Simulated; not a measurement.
## One structure, 3 elements: MgTl, CaTl, SrTl

Plane-wave DFT with scalar-relativistic PAW potentials, cutoff 500 eV, Γ-centred meshes chosen by cell and gap, Gaussian smearing with energies taken to zero width. Every cell was relaxed (cell and atoms) in a run of its own, within the symmetry of its start. Functional: r2SCAN.

All members share space group Pm-3m and the same sites; only the element on one set of sites changes (Mg, Ca, Sr). Members needn't be the stable form of their composition. Energies over the elements, where given, are against the elements' standard states in the same functional (H₂, N₂, O₂ and halogens uncorrected, Hg as a solid). The first member:

Space group Pm-3m (No. 221). a = 3.635 Å, b = 3.635 Å, c = 3.635 Å, α = 90.00°, β = 90.00°, γ = 90.00°
```tsv
atom	site	symmetry	x	y	z
Mg	1a	m-3m	0.0000	0.0000	0.0000
Tl	1b	m-3m	0.5000	0.5000	0.5000
```

Task: How do size, gap and binding change down the group?

Result:
| compound | V (Å³/atom) | a (Å) | energy over elements (eV/atom) |
| --- | --- | --- | --- |
| MgTl | 24.02 | 3.635 | -0.033 |
| CaTl | 28.63 | 3.854 | -0.524 |
| SrTl | 33.64 | 4.067 | -0.523 |

Over the series the volume grows at each step down the group; all are metallic on the mesh; binding against the elements is strongest for Ca, level with Sr within the noise of separate runs.

Spin-orbit coupling is left out, which matters for the bands of heavy elements. For Tl, Pb and Bi spin-orbit coupling shifts energies too.

Timing: 7 timed runs behind this took 7.2 to 37 s of wall time each (median 17 s), on one thread of AMD EPYC 7R43 (Zen 3) or Arm Neoverse V1 (where recorded). Launch command of the longest: `dft run input.yaml --threads 1 --pin off --max-ram 2560MiB --backend cpu --events-out ev --progress --plain --runs-dir out`. Some hosts were shared, and the program was a development build.
